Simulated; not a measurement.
Input of a run:

Contents of input.yaml:

```yaml
crystal:
  lattice:
    - [3.2939890256, 1.9017854506, 2.0235195782]
    - [-3.2939890256, 1.9017854506, 2.0235195782]
    - [0.0, -3.8035709013, 2.0235195782]
  atoms:
    - { symbol: S, position: [0.533974, 0.530953, 0.532388] }
    - { symbol: O, position: [0.996495, 1.021034, 1.016629] }
    - { symbol: C, position: [0.806121, 0.777121, 0.800473] }
hamiltonian:
  xc: hiss
  pseudopotentials: { kind: paw }
kpoints:
  mp_grid: { grid: [4, 4, 4] }
scf:
  occupations: { method: fixed }
  exx: { singularity: none }
output:
  forces: true
  stress: true
  eigenvalues: true
```

Potentials or basis: built-in PAW.

Command:

```bash
$ dft run input.yaml --threads 2 --pin off --max-ram 5120MiB --backend cpu --events-out ev --progress --plain --runs-dir out
```

(1) Estimate the largest force.

(2) What does it give for the pressure?

(3) Predict the band gap on the k mesh.

Results:

(1) 11.032 eV/Å.

(2) -13.9 GPa.

(3) 5.75 eV, indirect (least direct gap 5.91 eV).

Caveat: the PAW data sets come from PBE, with cores solved anew for the run's functional, which leaves a small shift of forces and pressure; the thresholds are loose for stress.

Time and hardware: the HISS single point behind this (3 atoms in its input) took 66 s of wall time on 2 threads of AMD EPYC 7R43 (Zen 3), with a peak memory of 1.7 GiB. The host was shared, and the program was a development build.
